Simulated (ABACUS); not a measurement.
Wanted: the native input for an ABACUS 3.10.1 run.

```yaml
Task: single point
Functional: PBE
Potentials_or_basis: PseudoDojo NC SR 0.4.1 PBE standard, lanthanides 3+ (f in core)
Cutoff: 966 eV
Density_cutoff: 3864 eV
Basis: plane waves
k_mesh: 8 × 8 × 4
Occupations: fermi-dirac, width 0.05 eV
Spin: collinear spin, ferromagnetic start
Starting_moments: "[1.0, 1.0, 1.0] μB"
Radial_cutoff_of_the_potentials_pseudo_rcut: 10 bohr
SCF_threshold_on_the_density: 1e-08
Max_SCF_steps: 100
Eigensolver: dav
Mixing: broyden
Mixing_share: 0.4
Symmetry_key: 1
```

TmI2:

```
CELL_PARAMETERS angstrom
4.09015 0.00000 0.00000
-2.04508 3.54217 0.00000
0.00000 0.00000 7.60927
ATOMIC_POSITIONS crystal
Tm 0.00000 0.00000 0.00000
I 0.33333 0.66667 0.24924
I 0.66667 0.33333 0.75076
```

The cell comes from a database or a generator and needn't be the stable form of this composition.

The input as run:

INPUT

```
INPUT_PARAMETERS
suffix              TmI2
calculation         scf
basis_type          pw
pseudo_dir          ./
symmetry            1
dft_functional      pbe
ecutwfc             71
pseudo_rcut         10
nspin               2
nbands              17
ks_solver           dav
smearing_method     fd
smearing_sigma      0.00367493
scf_thr             1e-08
scf_nmax            100
mixing_type         broyden
mixing_beta         0.4
cal_force           1
cal_stress          1
kpar                4
```

STRU

```
ATOMIC_SPECIES
Tm 168.9342 Tm.upf
I 126.9045 I.upf

LATTICE_CONSTANT
1.8897261246

LATTICE_VECTORS
4.0901500558 0.0000000000 0.0000000000
-2.0450750279 3.5421738536 0.0000000000
0.0000000000 0.0000000000 7.6092663300

ATOMIC_POSITIONS
Direct

Tm
0.0
1
0.0000000000 0.0000000000 0.0000000000 1 1 1 mag 0

I
0.0
2
0.3333333333 0.6666666667 0.2492438400 1 1 1 mag 0
0.6666666667 0.3333333333 0.7507561600 1 1 1 mag 0
```

KPT

```
K_POINTS
0
Gamma
8 8 4 0 0 0
```

Potentials or basis: PseudoDojo NC SR 0.4.1 PBE standard, lanthanides 3+ (f in core), plane waves.

Launch:

```bash
$ OMP_NUM_THREADS=1 mpirun -np 4 abacus > log
```

Results of the run:

- Largest force: 0.085 eV/Å
- Band gap on the k mesh: none (metal or under the smearing width)
- Net moment: 0.00 μB per cell
- Absolute moment: 0.00 μB per cell

Caveat: the magnetic or orbital state may not be the lowest; all typed moments are zero, and the program then starts from 1 μB on every atom; spin-orbit coupling is left out, which moves the levels of the heavy elements; the 4f electrons are frozen in the core as for a trivalent ion, so they carry no moment and show no levels.

It took 26 s on 4 MPI ranks on AMD EPYC 9R45 96-Core Processor (Zen 5) (shared host), peak memory 0.8 GiB a rank.
